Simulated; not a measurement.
# Defect calculation, host InP

The calculation used DFT PBE, scalar-relativistic, plane waves, PAW. Settings: 420 eV cutoff, 3×3×3 k-mesh, Gaussian smearing of 0.01 eV, collinear spin in charge +1 alone.

Host crystal, relaxed:

```
In P
1.0
     4.20628    0.00000    0.00000
    -2.10314    3.64274    0.00000
     0.00000    0.00000    6.90505
In P
2 2
Direct
  0.66667 0.33333 0.50017
  0.33333 0.66667 0.00017
  0.66667 0.33333 0.87483
  0.33333 0.66667 0.37483
```

Supercell of 48 atoms, rows in host cell vectors: 2 2 1; -2 0 1; 0 -2 1. Atoms relax at the host's cell, keeping the symmetry that the supercell leaves at the site. The cell is small, so energies carry finite-size errors of tenths of an eV. The host's Kohn–Sham gap is 0.50 eV. Atoms are taken from and returned to the elements' standard states. Charged cells are corrected for image charges with the computed static dielectric tensor (mean 14.2) and aligned with the host's potential at far atoms (alignment terms reach 0.13 eV). No band-filling term is added, and the Fermi level counts from the host's valence band top.

Spin-orbit coupling is left out, which matters for the bands and energies of heavy elements.

The defect is a foreign atom on an In site at (0.667, 0.333, 0.500) of the host cell.

```tsv
charge	E_f at the valence band top (eV)	over the neutral state (eV)	moment (μB)	largest move (Å)	atoms near the site
+2	1.45	-0.09	0.00	0.08	3 P at 2.65 Å, 1 P at 2.67 Å
+1	1.30	-0.24	0.93	0.14	3 P at 2.71 Å, 1 P at 2.73 Å
0	1.54	0.00	0.00	0.19	3 P at 2.77 Å, 1 P at 2.78 Å
```

Among the charges computed the stable one is +1 at the valence band top, changing to 0 at 0.24 eV. In charge +2 the extra carrier would gain by moving to a band edge of the host, so it isn't bound in the gap. In charge +2, +1 the cell has partly filled bands: a level of the defect may be part filled, the carrier may sit in the host's bands, or levels may cross between the k points, so transitions that involve it are doubtful. Fractional moments come from partly filled bands of the small cell.

Q: Which element is it? Judge by the nearest distance in charge 0 and covalent radii.
A. Cl
B. Ba
C. Bi
D. N
E. P

A: C. The nearest neighbour is P at 2.77 Å, and the summed covalent radii with P are 3.22 Å for Ba, 2.55 Å for Bi, 2.09 Å for Cl, 1.78 Å for N, 2.14 Å for P, so Bi fits best. Bonds can miss such sums by a tenth of an ångström or more.

Run times: 7 of the runs behind this took 5.6 s to 37 min of wall time each (median 3.5 min), on 1 to 4 threads of Arm Neoverse N1 or Arm Neoverse V2 (where recorded). Among them: PBE single point, 3.5 min on 4 threads; PBE relaxation (3 runs), 7.7 to 37 min each on 4 threads. Launch command of the longest: `dft run input.yaml --threads 4 --pin off --max-ram 8192MiB --backend cpu --events-out ev --progress --plain --runs-dir out`. This isn't a like-for-like benchmark. Some machines were shared with other jobs. The program was a development build.
